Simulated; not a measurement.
CaC2 (Immm) from a database structure, relaxed with r2SCAN: the symmetry is Immm (No. 71, orthorhombic); conventional cell a = 3.779 Å, b = 4.871 Å, c = 5.330 Å, 16.35 Å³ an atom. Ca is surrounded by 8 C at 2.62–2.74 Å; C is surrounded by 1 C at 1.25 Å and 4 Ca at 2.62–2.74 Å. The primitive cell holds 3 atoms in 49.05 Å³. No spin polarisation and no zero-point or thermal motion.

Computed values: HSE06 (6×6×6) gives a least gap of 3.78 eV, direct. PBEsol's static dielectric constant, on its own cell and averaged over directions, is 9.3.

What is the density?
The cell holds 1 Ca, 2 C: M = 1×40.078 + 2×12.011 = 64.10 u in V = 49.05 Å³. ρ = 1.66054 × M/V = 1.66054 × 64.10/49.05 = 2.170 g/cm³, for the static r2SCAN lattice.

At what wavelength does absorption set in by HSE06, excitons left aside?
λ = 1239.84 eV nm/E: 328 nm for the least gap. That lies in the ultraviolet, so by this gap the crystal is transparent to visible light.

As a gate dielectric 4 nm thick, what equivalent oxide thickness and capacitance would it have, with 3.9 for amorphous SiO₂?
EOT = t × 3.9/κ = 4 × 3.9/9.3 = 1.68 nm; C/A = ε₀κ/t = 8.854 × 9.3/4 = 20.6 fF/µm². This takes the ideal crystal's mean κ, without interface layers; the tensor is anisotropic (8.5, 9.2, 10.3), so an oriented film differs.

The meshes of the hybrids are coarse, so their gaps aren't converged to the digits shown.

Cost: 7 timed runs behind this took 2 to 68 s of wall time each (median 11 s), on 2 threads of Arm Neoverse V2. Among them: PBE band structure (3 atoms), 2.3 s; PBE relaxation (3 atoms), 6.2 s; PBEsol relaxation (3 atoms), 11 s; r2SCAN relaxation (3 atoms), 14 s; HSE06 single point (3 atoms), 56 s; PBEsol phonon run, 68 s. Each time covers all that its run computed. The hosts were shared with other jobs. The program was a development build.
